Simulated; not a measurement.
## LaS: vacancy hop by nudged elastic band

input.yaml:

```yaml
crystal:
  lattice:
    - [0.0, 5.83264, 5.83264]
    - [5.83264, 0.0, 5.83264]
    - [5.83264, 5.83264, 0.0]
  atoms:
    - { symbol: La, position: [-0.00238638, 0.00313073, -0.00224043] }
    - { symbol: S, position: [0.25307751, 0.24676911, 0.24797391] }
    - { symbol: La, position: [0.00329724, -0.0030828, 0.49583018] }
    - { symbol: S, position: [0.251208, 0.24993355, 0.75212851] }
    - { symbol: La, position: [0.0069893, 0.49879544, -0.00488807] }
    - { symbol: S, position: [0.25053237, 0.75014338, 0.2479855] }
    - { symbol: La, position: [0.00376359, 0.50222479, 0.49190892] }
    - { symbol: S, position: [0.25184736, 0.74646019, 0.74898975] }
    - { symbol: S, position: [0.74688084, 0.24646935, 0.25045567] }
    - { symbol: La, position: [0.49746879, -0.00227708, 0.50209644] }
    - { symbol: S, position: [0.75248037, 0.24568737, 0.74739404] }
    - { symbol: La, position: [0.49888066, 0.50415654, 0.00126217] }
    - { symbol: S, position: [0.75323897, 0.74908819, 0.25031393] }
    - { symbol: La, position: [0.503585, 0.49849993, 0.49718078] }
    - { symbol: S, position: [0.74844774, 0.75473116, 0.74830212] }
kpoints:
  mp_grid: { grid: [2, 2, 2] }
magnetization:
  spin_polarized: false
scf:
  occupations: { method: fermi_dirac, width: 0.1 }
hamiltonian:
  pseudopotentials: { kind: paw }
  xc: pbe
basis:
  ecutwfc: 420
neb:
  images: 3
  relax_end_points: true
  climbing: true
  f_tol: 0.05
  max_iterations: 40
  order_check: false
  final_atoms:
    - { symbol: La, position: [-0.00238638, 0.00313073, -0.00224043] }
    - { symbol: S, position: [0.25307751, 0.24676911, 0.24797391] }
    - { symbol: La, position: [0.00329724, -0.0030828, 0.49583018] }
    - { symbol: S, position: [0.251208, 0.24993355, 0.75212851] }
    - { symbol: La, position: [0.0069893, 0.49879544, -0.00488807] }
    - { symbol: S, position: [0.25053237, 0.75014338, 0.2479855] }
    - { symbol: La, position: [0.00376359, 0.50222479, 0.49190892] }
    - { symbol: S, position: [0.25184736, 0.74646019, 0.74898975] }
    - { symbol: S, position: [0.74688084, 0.24646935, 0.25045567] }
    - { symbol: La, position: [0.49980249, 0.00253847, 0.9939973] }
    - { symbol: S, position: [0.75248037, 0.24568737, 0.74739404] }
    - { symbol: La, position: [0.49888066, 0.50415654, 0.00126217] }
    - { symbol: S, position: [0.75323897, 0.74908819, 0.25031393] }
    - { symbol: La, position: [0.503585, 0.49849993, 0.49718078] }
    - { symbol: S, position: [0.74844774, 0.75473116, 0.74830212] }
```

The command:

```bash
dft run input.yaml --threads 4 --pin off --max-ram 8192MiB --backend cpu --events-out ev --progress --plain --runs-dir out
```

Origin of the cell: a database entry, scaled a little.

The cell is 2×2×2 cells of LaS with one La taken out; atom 10 (La) hops into the empty site, 4.09 Å away before the end points are relaxed. All atoms were shaken by about 0.02 Å first.

Output (shortened):

```
SCF iter   1: F=—  HF=-50999.251499 eV  Δρ=1.57e-3  dr2=1.32e-2
SCF iter   2: F=—  HF=-50999.236609 eV  Δρ=7.82e-4  dr2=3.36e-3
SCF iter   3: F=—  HF=-50999.236328 eV  Δρ=2.51e-4  dr2=9.31e-4
[… 2 lines left out …]
SCF iter   6: F=—  HF=-50999.236547 eV  Δρ=1.25e-5  dr2=1.25e-6
SCF iter   7: F=—  HF=-50999.236547 eV  Δρ=4.99e-6  dr2=1.43e-7
SCF iter   8: F=-50999.236547 eV  HF=-50999.236547 eV  Δρ=1.67e-6  dr2=1.19e-8
NEB iter   1: max|band force component| = 1.072e1 eV/Å  barrier→ = 10.1819 eV  barrier← = 10.1819 eV  Δτ_max = 0.2000 Å  (45 SCF iters)
NEB iter   2: max|band force component| = 5.261e0 eV/Å  barrier→ = 5.2940 eV  barrier← = 5.2940 eV  Δτ_max = 0.1775 Å  (27 SCF iters)
NEB iter   3: max|band force component| = 1.713e0 eV/Å  barrier→ = 3.4616 eV  barrier← = 3.4616 eV  Δτ_max = 0.1213 Å  (25 SCF iters)
NEB iter   4: max|band force component| = 4.787e-1 eV/Å  barrier→ = 3.0460 eV  barrier← = 3.0460 eV  CI = image 2  Δτ_max = 0.0634 Å  (23 SCF iters)
NEB iter   5: max|band force component| = 6.950e-2 eV/Å  barrier→ = 2.9991 eV  barrier← = 2.9991 eV  CI = image 2  Δτ_max = 0.0187 Å  (22 SCF iters)
NEB iter   6: max|band force component| = 4.833e-2 eV/Å  barrier→ = 2.9976 eV  barrier← = 2.9976 eV  CI = image 2  Δτ_max = 0.0000 Å  (19 SCF iters)
--- NEB band (5 images, 6 band iterations, 161 SCF iterations, 47 more in tests of the images' electronic states and relaxations of end points) ---
  forward barrier  = 2.997636 eV
  backward barrier = 2.997637 eV
  lagrangian_above_aufbau_ev (what the smearing adds, to first order; not taken off the barriers): saddle image -0.156391 eV, end points -0.278643 and -0.278654 eV
  climbing image's point = of an order that was not read
  energies are F+E_penalty+E_count in eV, relative to image 0
  image     s (Å)  Δ vs image 0  max|band force component| (eV/Å)
      0    0.0000      0.000000                                 —
      1    1.1705      1.410437                          1.777e-2
  *   2    2.3410      2.997636                          4.833e-2
      3    3.5115      1.410575                          1.774e-2
      4    4.6819     -0.000000                                 —
```

The converged band:

```
image  path over all atoms (Å)  ΔF (eV)  La x     y  z (Å)
    0                     0.00    0.000  2.90  5.83   2.92
    1                     1.17    1.410  3.57  6.50   2.81
    2                     2.34    2.998  4.36  7.29   2.54
    3                     3.51    1.411  5.15  8.08   2.81
    4                     4.68    0.000  5.82  8.74   2.92
```

Relaxed start, forces in eV/Å:

```xyz
15
Lattice="0.000 5.833 5.833 5.833 0.000 5.833 5.833 5.833 0.000" Properties=species:S:1:pos:R:3:forces:R:3 pbc="T T T" image=0
La   -0.014   -0.002    0.004    0.000    0.000    0.000
S     2.903    2.914    2.920    0.000    0.000    0.000
La    2.903    2.914    0.004    0.000    0.000    0.000
S     5.819    5.830    2.920    0.000    0.000    0.000
La    2.903   -0.002    2.920    0.000    0.000    0.000
S     5.819    2.914    5.837    0.000    0.000    0.000
La    5.819    2.914    2.920    0.000    0.000    0.000
S     8.735    5.830    5.837    0.000    0.000    0.000
S     2.903    5.830    5.836    0.000    0.000    0.000
La    2.903    5.830    2.920    0.000    0.000    0.001
S     5.819    8.746    5.837    0.000    0.000    0.000
La    2.903    2.914    5.837    0.000    0.000    0.000
S     5.819    5.831    8.753    0.000    0.000    0.000
La    5.819    5.830    5.836    0.000    0.000    0.000
S     8.736    8.747    8.753    0.000    0.000    0.000
```

Highest image (2), forces in eV/Å:

```xyz
15
Lattice="0.000 5.833 5.833 5.833 0.000 5.833 5.833 5.833 0.000" Properties=species:S:1:pos:R:3:forces:R:3 pbc="T T T" image=2
La    0.126   -0.144   -0.118    0.012   -0.012   -0.031
S     2.789    3.026    2.930    0.016   -0.016   -0.001
La    2.835    2.980    0.130   -0.023    0.023    0.034
S     6.167    5.481    3.054   -0.015    0.015   -0.006
La    3.070    0.164    2.936    0.010    0.010    0.004
S     5.695    2.789    5.975   -0.007   -0.007    0.022
La    5.651    2.745    2.936   -0.010   -0.010    0.004
S     8.858    5.953    5.975    0.007    0.007    0.022
S     3.002    5.929    5.735    0.000    0.000    0.003
La    4.360    7.287    2.539    0.000    0.000   -0.048
S     5.719    8.646    5.735    0.000    0.000    0.003
La    2.762    3.053    5.715   -0.012    0.012   -0.031
S     5.932    5.716    8.763   -0.016    0.015   -0.001
La    5.886    5.762    5.963    0.023   -0.023    0.034
S     8.386    9.094    8.887    0.015   -0.015   -0.006
```

Relaxed end, forces in eV/Å:

```xyz
15
Lattice="0.000 5.833 5.833 5.833 0.000 5.833 5.833 5.833 0.000" Properties=species:S:1:pos:R:3:forces:R:3 pbc="T T T" image=4
La   -0.015   -0.005    0.007    0.000    0.000    0.000
S     2.902    2.912    2.923    0.000    0.000    0.000
La    2.902    2.912    0.007    0.000    0.000    0.000
S     5.818    5.828    2.923    0.000    0.000    0.000
La    2.902   -0.005    2.923    0.000    0.000    0.000
S     5.818    2.912    5.839    0.000    0.000    0.000
La    5.818    2.912    2.923    0.000    0.000    0.000
S     8.734    5.828    5.839    0.000    0.000    0.000
S     2.902    5.828    5.839    0.000    0.000    0.000
La    5.818    8.744    2.923    0.000    0.000    0.000
S     5.818    8.744    5.839    0.000    0.000    0.000
La    2.902    2.912    5.839    0.000    0.000    0.000
S     5.818    5.828    8.756    0.000    0.000    0.000
La    5.818    5.828    5.839    0.000    0.000    0.000
S     8.734    8.744    8.756    0.000    0.000    0.000
```

Barrier of this path: 3.00 eV forwards, 3.00 eV backwards, after 6 band iterations.

Caveats: no moments, though an odd count or open d shells may carry them; no spin-orbit coupling, though heavy elements are present; the k mesh is coarse if the cell is a metal; a small cell with a neutral vacancy and no spin, whose shape can make like sites unlike; the cell is held at a rescaled volume, and strain moves barriers; the hop was drawn among near neighbours and need not be the easiest path; few images and a loose tolerance, and neither the top nor the ends were tested for their order.

The run took 2.7 min on 4 threads of Intel(R) Xeon(R) Platinum 8488C (Sapphire Rapids) (shared host), peak memory 1.7 GiB, from the program's own first density.
